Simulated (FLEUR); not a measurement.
Runs of FLEUR MaX-R8.1 (later development tree) on LaP. It takes space group Fm-3m (No. 225, cubic). The conventional cell has a = 6.025 Å, b = 6.025 Å, c = 6.025 Å, α = 90.00°, β = 90.00°, γ = 90.00°. Around La (site symmetry m-3m) lie 6 P at 3.01 Å. Around P (site symmetry m-3m) lie 6 La at 3.01 Å. 

| task | level | cell | max iterations | mixing factor | mixer | mixer history | density convergence | gap on the mesh (eV) | V0 of scaled cells (Å³/atom) | B0 (GPa) |
| --- | --- | --- | --- | --- | --- | --- | --- | --- | --- | --- |
| single point | PBEsol | as given | 60 | 0.05 | Anderson | 15 | 1e-05 me/bohr^3 | none | - | - |
| equation of state | r2SCAN | as given | - | - | - | - | - | - | 28.00 | 76 |
| single point | PBEsol | atoms moved at random, drawn with an rms of 0.05 Å | 60 | 0.05 | Anderson | 15 | 1e-05 me/bohr^3 | none | - | - |
| equation of state | PBEsol | as given | - | - | - | - | - | - | (a) | 77 |

Alike in all rows: potentials or basis all-electron, FLAPW; no spin polarisation; k mesh 8 × 8 × 8; smearing fermi-dirac 0.05 eV; kmax 4.47 1/bohr.

Question: Estimate the missing entries.

Answer: (a) 26.73.

Caveats: the meta-GGA is that of a development version, with a GGA for the radial functions and cores and without core tails (some runs).

A k mesh can miss the band edges, and the runs leave out spin-orbit coupling on La.

A gap of «none» marks a metal or a gap under the smearing width.

Cost: of two of the runs behind this (PBEsol single point; inputs of 2 atoms), the shorter took 77 s of wall time and the longer 28 min, on one thread of Arm Neoverse V2. Launch command: `inpgen -f crystal.txt -profile fastHighL; fleur_MPI`. The hosts were shared with other jobs, which can slow a run.
